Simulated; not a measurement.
# Fe (Im-3m): settings compared

Aim: see how the results for Fe move with the level of theory and the settings. Levels: PBE+D4+U, PBEsol, LDA+U, RPBE, PBE+D3(BJ)+ATM+U, revPBE+D3(BJ)+U. Tasks: single point, band structure, atomic charges, equation of state, relaxation of cell and atoms, electron localisation function.

All numbers are computed with an electronic-structure code; they aren't measurements. Logs are shortened: lines on timing, memory, paths and dates and some standing lists are left out, and cuts for length are marked.

## Step 1: The structure

The structure is cubic, space group Im-3m (No. 229). Conventional cell: a = 2.886 Å, b = 2.886 Å, c = 2.886 Å, α = 90.00°, β = 90.00°, γ = 90.00°. Around Fe (site symmetry m-3m) lie 8 Fe at 2.50 Å.

## Step 2: Single point, PBE+D4+U, collinear spin, ferromagnetic start

The input, run.py:

```python
import json

import ase.io
import numpy as np
import spglib

import dft as az

atoms = ase.io.read("Fe.cif")
cell, frac, numbers = spglib.find_primitive((atoms.cell[:], atoms.get_scaled_positions(), atoms.numbers), symprec=1e-5)
atoms = ase.Atoms(numbers, cell=cell, scaled_positions=frac, pbc=True)
atoms.set_initial_magnetic_moments([3.0])

calculation = (
    az.Crystal.from_ase(atoms)
    .calculation()
    .kpoints(13, 13, 13)
    .functional("pbe", dispersion="d4")
    .pseudopotentials(kind="paw", level="accurate")
    .hubbard(projectors="all-electron-ortho-atomic")
    .hubbard("Fe", "d", u_eff=3.0)
    .spin("collinear")
    .occupations(method="fermi_dirac", width=0.15)
    .forces()
    .stress()
    .band_table(publish=True)
)
outcome = calculation.run(threads=2, events_out="events.jsonl")

report = outcome.report
for line in open("events.jsonl"):
    event = json.loads(line)
    if event["event"] == "scf_iter":
        d = event["data"]
        print(f"SCF {d['iter']:3d}  HF = {d['harris_foulkes_ev']:.6f} eV  dr2 = {d['dr2_ev']:.2e} eV")
    elif event["event"] in ("relax_step", "md_step"):
        d = event["data"]
        print(f"{event['event']} {d['step']:3d}  E = {d['lagrangian_ev']:.6f} eV")
np.set_printoptions(precision=5, suppress=True, linewidth=110)
print("converged:", report["converged"], "after", report["n_iterations"], "iterations")
print(f"free energy {report['free_energy_ev']:.6f} eV, Fermi level {report['fermi_energy_ev']:.4f} eV")
for key in ("band_edges_ev", "magnetization_mub", "site_moments_mub", "site_moments_nc_mub", "forces_ev_ang",
                "stress_gpa"):
    if report.get(key) is not None:
        print(key, np.array(report[key]), sep="\n")
```

The input, Fe.cif:

```cif
data_Fe
_cell_length_a 2.88600000
_cell_length_b 2.88600000
_cell_length_c 2.88600000
_cell_angle_alpha 90.00000000
_cell_angle_beta 90.00000000
_cell_angle_gamma 90.00000000
_space_group_name_H-M_alt 'Im-3m'
_space_group_name_Hall '-I 4 2 3'
_space_group_IT_number 229
loop_
_space_group_symop_operation_xyz
'x,y,z'
'-x,-y,-z'
'-y,x,z'
'y,-x,-z'
'-x,-y,z'
'x,y,-z'
'y,-x,z'
'-y,x,-z'
'x,-y,-z'
'-x,y,z'
'-y,-x,-z'
'y,x,z'
'-x,y,-z'
'x,-y,z'
'y,x,-z'
'-y,-x,z'
'z,x,y'
'-z,-x,-y'
'z,-y,x'
'-z,y,-x'
'z,-x,-y'
'-z,x,y'
'z,y,-x'
'-z,-y,x'
'-z,x,-y'
'z,-x,y'
'-z,-y,-x'
'z,y,x'
'-z,-x,y'
'z,x,-y'
'-z,y,x'
'z,-y,-x'
'y,z,x'
'-y,-z,-x'
'x,z,-y'
'-x,-z,y'
'-y,z,-x'
'y,-z,x'
'-x,z,y'
'x,-z,-y'
'-y,-z,x'
'y,z,-x'
'-x,-z,-y'
'x,z,y'
'y,-z,-x'
'-y,z,x'
'x,-z,y'
'-x,z,-y'
'x+1/2,y+1/2,z+1/2'
'-x+1/2,-y+1/2,-z+1/2'
'-y+1/2,x+1/2,z+1/2'
'y+1/2,-x+1/2,-z+1/2'
'-x+1/2,-y+1/2,z+1/2'
'x+1/2,y+1/2,-z+1/2'
'y+1/2,-x+1/2,z+1/2'
'-y+1/2,x+1/2,-z+1/2'
'x+1/2,-y+1/2,-z+1/2'
'-x+1/2,y+1/2,z+1/2'
'-y+1/2,-x+1/2,-z+1/2'
'y+1/2,x+1/2,z+1/2'
'-x+1/2,y+1/2,-z+1/2'
'x+1/2,-y+1/2,z+1/2'
'y+1/2,x+1/2,-z+1/2'
'-y+1/2,-x+1/2,z+1/2'
'z+1/2,x+1/2,y+1/2'
'-z+1/2,-x+1/2,-y+1/2'
'z+1/2,-y+1/2,x+1/2'
'-z+1/2,y+1/2,-x+1/2'
'z+1/2,-x+1/2,-y+1/2'
'-z+1/2,x+1/2,y+1/2'
'z+1/2,y+1/2,-x+1/2'
'-z+1/2,-y+1/2,x+1/2'
'-z+1/2,x+1/2,-y+1/2'
'z+1/2,-x+1/2,y+1/2'
'-z+1/2,-y+1/2,-x+1/2'
'z+1/2,y+1/2,x+1/2'
'-z+1/2,-x+1/2,y+1/2'
'z+1/2,x+1/2,-y+1/2'
'-z+1/2,y+1/2,x+1/2'
'z+1/2,-y+1/2,-x+1/2'
'y+1/2,z+1/2,x+1/2'
'-y+1/2,-z+1/2,-x+1/2'
'x+1/2,z+1/2,-y+1/2'
'-x+1/2,-z+1/2,y+1/2'
'-y+1/2,z+1/2,-x+1/2'
'y+1/2,-z+1/2,x+1/2'
'-x+1/2,z+1/2,y+1/2'
'x+1/2,-z+1/2,-y+1/2'
'-y+1/2,-z+1/2,x+1/2'
'y+1/2,z+1/2,-x+1/2'
'-x+1/2,-z+1/2,-y+1/2'
'x+1/2,z+1/2,y+1/2'
'y+1/2,-z+1/2,-x+1/2'
'-y+1/2,z+1/2,x+1/2'
'x+1/2,-z+1/2,y+1/2'
'-x+1/2,z+1/2,-y+1/2'
loop_
_atom_site_label
_atom_site_type_symbol
_atom_site_symmetry_multiplicity
_atom_site_Wyckoff_symbol
_atom_site_fract_x
_atom_site_fract_y
_atom_site_fract_z
_atom_site_occupancy
Fe1 Fe 2 a 0.0000000000 0.0000000000 0.0000000000 1
```

Potentials or basis: built-in PAW accurate.

On the command line:

```sh
$ python run.py
```

The program printed:

```text
DeckWarning: basis.ecutwfc = 950 eV, auto-derived from the records' recommended cutoffs: set by Fe (high level, which level: accurate takes where it reads no accurate dataset)
PlacementWarning: RAYON_NUM_THREADS=2 ignored (pool sized by the plan → 2); use plan(threads=…)
SCF   1  HF = -4480.747922 eV  dr2 = 5.29e-02 eV
SCF   2  HF = -4481.035335 eV  dr2 = 6.27e-03 eV
SCF   3  HF = -4481.088786 eV  dr2 = 3.47e-03 eV
SCF   4  HF = -4481.116636 eV  dr2 = 5.30e-04 eV
SCF   5  HF = -4481.130906 eV  dr2 = 1.06e-03 eV
SCF   6  HF = -4481.139763 eV  dr2 = 9.23e-04 eV
SCF   7  HF = -4481.145394 eV  dr2 = 1.12e-03 eV
SCF   8  HF = -4481.149145 eV  dr2 = 1.02e-03 eV
SCF   9  HF = -4481.151790 eV  dr2 = 1.48e-03 eV
SCF  10  HF = -4481.154022 eV  dr2 = 3.72e-03 eV
SCF  11  HF = -4481.154828 eV  dr2 = 8.36e-04 eV
SCF  12  HF = -4481.155744 eV  dr2 = 2.96e-04 eV
SCF  13  HF = -4481.156294 eV  dr2 = 3.00e-05 eV
SCF  14  HF = -4481.156806 eV  dr2 = 1.82e-05 eV
SCF  15  HF = -4481.158015 eV  dr2 = 1.68e-04 eV
SCF  16  HF = -4481.158389 eV  dr2 = 5.25e-05 eV
SCF  17  HF = -4481.158389 eV  dr2 = 2.16e-06 eV
SCF  18  HF = -4481.158390 eV  dr2 = 3.16e-08 eV
SCF  19  HF = -4481.158390 eV  dr2 = 7.51e-11 eV
converged: True after 19 iterations
free energy -4481.158390 eV, Fermi level 17.8145 eV
magnetization_mub
2.702736065689212
site_moments_mub
[2.80297]
forces_ev_ang
[[0. 0. 0.]]
stress_gpa
[[ 1.31507 -0.       0.     ]
 [ 0.       1.31507  0.     ]
 [ 0.      -0.       1.31507]]
```

occupation_matrices:

```text
# The occupation matrices of the corrected shells as a run of the program 0.0.0 ended. An entry of
# hamiltonian.hubbard.sites starts from them by `starting_ns: <path of this file>`, where that key's refused
# combinations let it.
# Free energy -4481.158390 eV.
# projection_atom_Fe: [Ne] 3s2 3p6 3d6 4s2
format: dft-occupation-matrices/1
state: converged
spin: collinear
projectors: all-electron-ortho-atomic
projection_frame: null
lattice: # Å
  - [-1.4430000000000003, 1.4430000000000003, 1.4430000000000003]
  - [1.4430000000000003, -1.4430000000000003, 1.4430000000000003]
  - [1.4430000000000003, 1.4430000000000003, -1.4430000000000003]
atoms: # fractions of the lattice vectors, and the starting moment (μ_B)
  - {symbol: Fe, position: [0.0, 0.0, 0.0], spin: 3.0}
sites: # a site counts the atoms from 0
  - {site: 0, l: d, shell: 3, starting_ns: [{spin: up, occupation_matrix: site0_d_up}, {spin: down, occupation_matrix: site0_d_down}]} # 6.807 electrons, moment 2.914 μ_B, filled orbitals 5 + 0
occupation_matrices: # on the real harmonics m = 0, +1, -1, ... of the Cartesian axes; of spinors up first
  site0_d_up:
    matrix:
      - [0.9810116443167148, -1.6263032587282567e-19, 0.0, -3.1882320134651865e-17, -4.336808689942018e-19]
      - [0.0, 0.9660404704353115, 4.87890977618477e-19, 2.981555974335137e-19, -5.963111948670274e-19]
      - [2.168404344971009e-19, 2.710505431213761e-19, 0.9660404704353116, 2.710505431213761e-20, 3.2526065174565133e-19]
      - [-2.2124500582282325e-17, 4.0657581468206416e-19, 1.3552527156068805e-19, 0.9810116443167147, 1.3552527156068805e-19]
      - [-2.168404344971009e-19, 1.6263032587282567e-19, 0.0, -1.0842021724855044e-19, 0.9660404704353117]
  site0_d_down:
    matrix:
      - [0.2597651455342791, 1.3010426069826053e-18, -6.505213034913027e-19, -1.0028870095490916e-17, 1.734723475976807e-18]
      - [1.5178830414797062e-18, 0.4756085796733448, 3.0357660829594124e-18, -4.336808689942018e-19, 4.336808689942018e-19]
      - [-8.673617379884035e-19, 3.0357660829594124e-18, 0.4756085796733449, 1.3010426069826053e-18, 1.3010426069826053e-18]
      - [-7.806255641895632e-18, -1.3010426069826053e-18, -8.673617379884035e-19, 0.2597651455342789, 1.1926223897340549e-18]
      - [-1.734723475976807e-18, -4.336808689942018e-19, 1.3010426069826053e-18, -1.2468324983583301e-18, 0.4756085796733449]
```

engine_input.yaml:

```text
crystal:
  lattice:
    - [-1.4430000000000003, 1.4430000000000003, 1.4430000000000003]
    - [1.4430000000000003, -1.4430000000000003, 1.4430000000000003]
    - [1.4430000000000003, 1.4430000000000003, -1.4430000000000003]
  atoms:
    - { symbol: Fe, position: [0.0, 0.0, 0.0], spin: 3.0 }
kpoints:
  mp_grid:
    grid: [13, 13, 13]
hamiltonian:
  xc: pbe
  dispersion: d4
  pseudopotentials:
    kind: paw
    level: accurate
  hubbard:
    sites:
      - { species: Fe, l: d, u_eff: 3.0 }
    projectors: all-electron-ortho-atomic
magnetization:
  spin_polarized: true
scf:
  occupations:
    method: fermi_dirac
    width: 0.15
output:
  forces: true
  stress: true
  eigenvalues: true
```

It took 5.7 s on 2 threads of Arm Neoverse V2, shared host; peak memory 0.5 GiB.

Results:

```
Free energy            : -4481.1584 eV
Pressure               : 1.3 GPa
Band gap on the k mesh : none (metal or under the smearing width)
Net moment             : 2.70 μB per cell
Absolute moment        : 2.92 μB per cell
Site moments           : Fe +2.80 μB
```

Eigenvalues of the final occupation matrices:
```csv
site,spin,trace,eigenvalues
site 1,1,4.86,0.97 0.97 0.97 0.98 0.98
site 1,2,1.95,0.26 0.26 0.48 0.48 0.48
```

Caveat: the magnetic or orbital state may not be the lowest; pairwise dispersion overbinds metals, which lowers pressure and volume; the U is typed as a test and isn't derived for this compound. The state reached can hang on the start; a lower one may exist.

## Step 3: Band structure, PBEsol, collinear spin, program default start

run.py, as its differences from that of step 2:

```diff
@@ -11,3 +11,2 @@
 atoms = ase.Atoms(numbers, cell=cell, scaled_positions=frac, pbc=True)
-atoms.set_initial_magnetic_moments([3.0])
 
@@ -17,8 +16,9 @@
     .kpoints(13, 13, 13)
-    .functional("pbe", dispersion="d4")
-    .pseudopotentials(kind="paw", level="accurate")
-    .hubbard(projectors="all-electron-ortho-atomic")
-    .hubbard("Fe", "d", u_eff=3.0)
+    .functional("pbesol")
+    .pseudopotentials(kind="paw")
     .spin("collinear")
-    .occupations(method="fermi_dirac", width=0.15)
+    .scf(extra_bands=6)
+    .occupations(method="gaussian", width=0.1)
+    .band_structure(path=(((0.0, 0.0, 0.0), (0.5, -0.5, 0.5), (0.0, 0.0, 0.5), (0.0, 0.0, 0.0), (0.25, 0.25,
+        0.25), (0.5, -0.5, 0.5)), ((0.25, 0.25, 0.25), (0.0, 0.0, 0.5))), intervals=14)
     .forces()
```

Fe.cif is that of step 2.

Potentials or basis: built-in PAW.

On the command line:

```sh
$ python run.py
```

The program printed:

```text
DeckWarning: basis.ecutwfc = 420 eV, auto-derived from the records' recommended cutoffs: set by Fe (normal level)
PlacementWarning: RAYON_NUM_THREADS=2 ignored (pool sized by the plan → 2); use plan(threads=…)
RunWarning: this spin-polarised run has no starting moment large enough to seed its density, so its SCF can try parallel moments of its own, which can die out, and starts no order whose moments cancel. Behind that start scf.lower_state_search: light tries no other order and makes no probe for moments, and off searches nothing, so another order or size of moments can lie lower. To look for one, give starting moments (crystal.atom [...]
SCF   1  HF = -4447.005289 eV  dr2 = 3.50e-01 eV
SCF   2  HF = -4448.830670 eV  dr2 = 4.59e-01 eV
SCF   3  HF = -4448.762733 eV  dr2 = 1.22e-02 eV
SCF   4  HF = -4448.758514 eV  dr2 = 1.06e-02 eV
SCF   5  HF = -4448.766294 eV  dr2 = 7.45e-04 eV
SCF   6  HF = -4448.770222 eV  dr2 = 2.40e-04 eV
SCF   7  HF = -4448.770417 eV  dr2 = 9.91e-05 eV
SCF   8  HF = -4448.770419 eV  dr2 = 1.99e-05 eV
SCF   9  HF = -4448.770417 eV  dr2 = 7.51e-07 eV
SCF  10  HF = -4448.770417 eV  dr2 = 1.99e-08 eV
SCF  11  HF = -4448.770417 eV  dr2 = 1.57e-11 eV
converged: True after 11 iterations
free energy -4448.770417 eV, Fermi level 17.1019 eV
magnetization_mub
2.260487286603203
site_moments_mub
[2.30859]
forces_ev_ang
[[-0.  0.  0.]]
stress_gpa
[[-17.94524  -0.        0.     ]
 [ -0.      -17.94524   0.     ]
 [ -0.        0.      -17.94524]]
```

bands.tsv:

```text
# k_distance	band_0_up	band_1_up	band_2_up	band_3_up	band_4_up	band_5_up	band_6_up	band_7_up	band_8_up	band_9_up	band_10_up	band_11_up	band_12_up	band_13_up	band_0_dn	band_1_dn	band_2_dn	band_3_dn	band_4_dn	band_5_dn	band_6_dn	band_7_dn	band_8_dn	band_9_dn	band_10_dn	band_11_dn	band_12_dn	band_13_dn
# fermi_ev = 17.101933
# lock_threshold_ev = 1e-6
# [0, 0, 0] at k_distance = 0.000000
[... 93 lines left out ...]
9.726730	-87.654302	-53.999522	-53.814331	-53.707747	-4.271720	-3.253478	-1.413634	-0.934328	-0.849071	2.717171	6.925594	14.855163	15.878040	25.805107	-84.955251	-51.386624	-51.178646	-51.061211	-2.908638	-1.502138	-0.307294	1.666724	1.940355	4.113067	8.291634	15.342605	16.525609	26.111439
9.804484	-87.654675	-54.009216	-53.809474	-53.698758	-4.410285	-3.238665	-1.106930	-0.951460	-0.852215	2.203798	6.880424	15.599416	16.772492	24.825661	-84.955672	-51.397456	-51.173047	-51.051201	-3.060462	-1.467273	-0.075474	1.631837	1.936161	3.676606	8.277716	16.007408	17.409473	25.201717
9.882239	-87.654986	-54.016901	-53.805418	-53.691664	-4.523364	-3.224962	-0.965974	-0.854840	-0.775691	1.711583	6.848997	16.303014	17.625422	23.940560	-84.956021	-51.406025	-51.168384	-51.043296	-3.184211	-1.437333	0.155825	1.603366	1.932662	3.285905	8.270724	16.623646	18.249802	24.396559
9.959993	-87.655226	-54.022468	-53.802366	-53.686542	-4.606964	-3.213957	-0.976994	-0.856814	-0.420428	1.241069	6.828448	16.921197	18.372417	23.193179	-84.956287	-51.412251	-51.164898	-51.037600	-3.275613	-1.414364	0.367502	1.582311	1.930029	2.960119	8.267640	17.149977	18.982250	23.735796
10.037748	-87.655369	-54.025840	-53.800469	-53.683442	-4.658198	-3.206824	-0.983872	-0.858039	-0.042214	0.793674	6.817000	17.372911	18.913474	22.665157	-84.956451	-51.416017	-51.162711	-51.034140	-3.331582	-1.399907	0.526305	1.569395	1.928396	2.732826	8.266730	17.520859	19.509321	23.285624
10.115502	-87.655419	-54.026969	-53.799826	-53.682406	-4.675471	-3.204372	-0.986210	-0.858455	0.313359	0.415020	6.813301	17.544612	19.116510	22.467869	-84.956507	-51.417279	-51.161971	-51.032988	-3.350445	-1.394985	0.587381	1.565042	1.927843	2.648901	8.266531	17.657639	19.706086	23.122261
```

engine_input.yaml:

```text
crystal:
  lattice:
    - [-1.4430000000000003, 1.4430000000000003, 1.4430000000000003]
    - [1.4430000000000003, -1.4430000000000003, 1.4430000000000003]
    - [1.4430000000000003, 1.4430000000000003, -1.4430000000000003]
  atoms:
    - { symbol: Fe, position: [0.0, 0.0, 0.0] }
kpoints:
  mp_grid:
    grid: [13, 13, 13]
  band_path:
    path:
      - [[0.0, 0.0, 0.0], [0.5, -0.5, 0.5], [0.0, 0.0, 0.5], [0.0, 0.0, 0.0], [0.25, 0.25, 0.25], [0.5, -0.5, 0.5]]
      - [[0.25, 0.25, 0.25], [0.0, 0.0, 0.5]]
    npoints: 14
hamiltonian:
  xc: pbesol
  pseudopotentials:
    kind: paw
magnetization:
  spin_polarized: true
scf:
  n_extra_bands: 6
  occupations:
    method: gaussian
    width: 0.1
output:
  forces: true
  stress: true
  eigenvalues: true
```

Wall time 2.6 s (2 threads of Arm Neoverse V2, shared host); peak memory 0.39 GiB.

Results:

- Free energy: -4448.7704 eV
- Pressure: -17.9 GPa
- Band gap on the k mesh: none (metal or under the smearing width)
- Net moment: 2.26 μB per cell
- Absolute moment: 2.38 μB per cell
- Site moments: Fe +2.31 μB

Levels at the corners of the path, in eV from the Fermi level:
Spin up:
```csv
point,band 5,band 6,band 7,band 8,band 9,band 10,band 11,band 12,band 13,band 14
Γ,-8.25,-2.20,-2.20,-2.20,-1.03,-1.03,23.81,23.81,23.81,28.92
H,-4.53,-4.53,0.06,0.06,0.06,9.38,9.38,9.38,15.01,15.01
N,-4.68,-3.20,-0.99,-0.86,0.31,0.42,6.81,17.54,19.12,22.47
Γ,-8.25,-2.20,-2.20,-2.20,-1.03,-1.03,23.81,23.81,23.81,28.92
P,-3.08,-3.08,-3.08,-0.83,-0.83,8.20,8.20,8.20,9.96,37.08
H,-4.53,-4.53,0.06,0.06,0.06,9.38,9.38,9.38,15.01,15.01
P,-3.08,-3.08,-3.08,-0.83,-0.83,8.20,8.20,8.20,9.96,37.08
N,-4.68,-3.20,-0.99,-0.86,0.31,0.42,6.81,17.54,19.12,22.47
```
Spin down:
| point | band 4 | band 5 | band 6 | band 7 | band 8 | band 9 | band 10 | band 11 |
| --- | --- | --- | --- | --- | --- | --- | --- | --- |
| Γ | -51.03 | -8.03 | -0.19 | -0.19 | -0.19 | 1.69 | 1.69 | 23.72 |
| H | -51.31 | -2.71 | -2.71 | 2.36 | 2.36 | 2.36 | 9.72 | 9.72 |
| N | -51.03 | -3.35 | -1.40 | 0.59 | 1.57 | 1.93 | 2.65 | 8.27 |
| Γ | -51.03 | -8.03 | -0.19 | -0.19 | -0.19 | 1.69 | 1.69 | 23.72 |
| P | -51.22 | -1.60 | -1.60 | -1.60 | 1.97 | 1.97 | 9.18 | 9.18 |
| H | -51.31 | -2.71 | -2.71 | 2.36 | 2.36 | 2.36 | 9.72 | 9.72 |
| P | -51.22 | -1.60 | -1.60 | -1.60 | 1.97 | 1.97 | 9.18 | 9.18 |
| N | -51.03 | -3.35 | -1.40 | 0.59 | 1.57 | 1.93 | 2.65 | 8.27 |

Caveat: so large a pressure means that the cell lies far from this level's equilibrium, or that cutoff or potentials fall short.

(Part 1 of 3 ends here.)
